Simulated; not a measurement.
# How much do the gradients of Zr5Sc2O13 depend on the method?

Cell: a computed structure from the Materials Project (it need not be an observed phase), atoms as given.

```cif
data_Zr5Sc2O13
_symmetry_space_group_name_H-M 'R3:H'
_symmetry_Int_Tables_number 146
_cell_length_a 9.6800
_cell_length_b 9.6800
_cell_length_c 17.5863
_cell_angle_alpha 90.000
_cell_angle_beta 90.000
_cell_angle_gamma 120.000
loop_
_atom_site_label
_atom_site_type_symbol
_atom_site_symmetry_multiplicity
_atom_site_Wyckoff_symbol
_atom_site_fract_x
_atom_site_fract_y
_atom_site_fract_z
Zr1 Zr 3 a 0.0000 0.0000 0.0044
Zr2 Zr 9 b 0.8121 0.0368 0.3228
Zr4 Zr 9 b 0.6015 0.8942 0.4965
Zr7 Zr 9 b 0.7738 0.8087 0.6757
Sc11 Sc 9 b 0.7077 0.5991 0.5036
Sc13 Sc 3 a 0.0000 0.0000 0.5003
O15 O 9 b 0.8228 0.0258 0.1991
O16 O 9 b 0.7509 0.7884 0.2962
O18 O 9 b 0.6562 0.5227 0.3914
O22 O 3 a 0.0000 0.0000 0.3568
O23 O 9 b 0.8314 0.0637 0.4508
O25 O 9 b 0.5190 0.8627 0.6088
O27 O 9 b 0.7648 0.8331 0.5496
O31 O 9 b 0.7855 0.0355 0.7031
O33 O 3 a 0.0000 0.0000 0.6435
O36 O 9 b 0.8032 0.8288 0.8006
```

One atom of each set is listed; the run and its k-mesh use a cell of 40 atoms with edges of 8.10, 8.10, 8.10 Å.

First run. Level of theory: DFT, PBE, plane waves and PAW, scalar-relativistic, 420 eV cutoff, Γ-centred 3×3×3 k-points, Fermi–Dirac smearing 0.02 eV.

```
site  V_zz (10²¹ V/m²)     η
 Zr1             13.95  0.00
 Zr2             10.56  0.38
 Zr7             11.38  0.40
Sc11             -2.47  0.12
Sc13              4.53  0.00
 O15              1.49  0.73
 O16              1.32  0.36
 O18              1.42  0.53
 O23             -1.40  0.47
 O25             -1.81  0.82
 O27             -1.63  0.24
 O31             -1.45  0.87
 O33              1.10  0.00
 O36              1.78  0.22
```

Second run. The same atoms and settings, except that the functional is r2SCAN and the cutoff is 500 eV.

(1) Given the first result, estimate the second.

Results:

(1) 

```tsv
site	V_zz	η	change of V_zz
Zr1	13.95	0.00	0.00
Zr2	10.76	0.38	+0.20
Zr7	11.56	0.40	+0.18
Sc11	-2.50	0.11	-0.03
Sc13	4.54	0.00	+0.01
O15	1.54	0.76	+0.05
O16	1.38	0.40	+0.06
O18	1.62	0.49	+0.20
O23	-1.48	0.55	-0.08
O25	-1.94	0.83	-0.13
O27	-1.73	0.22	-0.10
O31	-1.56	0.81	-0.11
O33	1.09	0.00	-0.01
O36	1.83	0.25	+0.05
```

The largest change of V_zz is on Zr2, from 10.56 to 10.76. In per cent, |V_zz| changes by 0 to +2 on Zr, 0 to +1 on Sc, -1 to +13 on O (all sites that start above 0.5). The table leaves out 2 of the 16 sites, with |V_zz| up to 4.27; their tensors move by 0.06 at most along any direction. The statements above cover all sites.

The largest force is 0.3 eV/Å, so the atoms aren't at the calculated equilibrium and relaxing them would move these values. Without spin–orbit coupling (the program notes it for Zr) the gradients can shift by some per cent, and by up to a factor of two, as the program warns.
For the second run: At this cell the r2SCAN pressure is -8 GPa, so with r2SCAN the cell would shrink if it were relaxed. The entry's cell may itself be off.

Cost: of two timed runs behind this (inputs of 40 atoms), the shorter needed 62 s of wall time and the longer 1.8 min, on one thread of Intel Xeon 6975P-C (Granite Rapids). Launch command: `dft run input.yaml --threads 1 --pin off --max-ram 2560MiB --backend cpu --events-out ev --progress --plain --runs-dir out`. The hosts were shared, and the program was a development build.
